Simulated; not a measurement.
## SnSb (Fm-3m): the size of the finite step

```yaml
crystal:
  lattice:
    - [0.00000, 3.04375, 3.04375]
    - [3.04375, 0.00000, 3.04375]
    - [3.04375, 3.04375, 0.00000]
  atoms:
    - { symbol: Sn, position: [0.00000, 0.00000, 0.00000] }
    - { symbol: Sb, position: [0.50000, 0.50000, 0.50000] }
```

Conventional cell: a = 6.087 Å, b = 6.087 Å, c = 6.087 Å, α = 90.00°, β = 90.00°, γ = 90.00°. Around Sn (atom 1) lie 6 Sb at 3.04 Å. Around Sb (atom 2) lie 6 Sn at 3.04 Å.

Unless marked otherwise, the numbers come from PBEsol, PAW on the program's default frozen-core files (fitted under PBE), scalar-relativistic. k mesh 12×12×12, strains of ±0.008, Fermi-Dirac smearing of 0.050 eV, cutoff 420 eV. The cell was relaxed by PAW under this functional.

Task: Elastic constants come from stresses at strains of ±0.008 (two-point stencil): C11 = 133.3, C12 = 22.6, C44 = 10.2 GPa. What does an amplitude of 0.04 give?

Result: C11 = 143.1, C12 = 19.7, C44 = 11.9 GPa. A large step picks up anharmonic terms.

Known limits: frozen-core PAW files fitted under PBE, their cores solved anew for the functional of the run; responses of metals move with mesh and smearing; the softest shear constant rests on one k mesh, and a soft shear can herald a distortion on cooling.

Timing: of two timed runs behind this (PBEsol elastic-constant; inputs of 2 atoms), the shorter needed 31 s of wall time and the longer 35 s, on one thread of Intel Xeon 6975P-C (Granite Rapids). Launch command: `dft run input.yaml --threads 1 --pin off --max-ram 2048MiB --backend cpu --events-out ev --progress --plain --runs-dir out`. The hosts were shared, so the times are rough. The program was a development build.
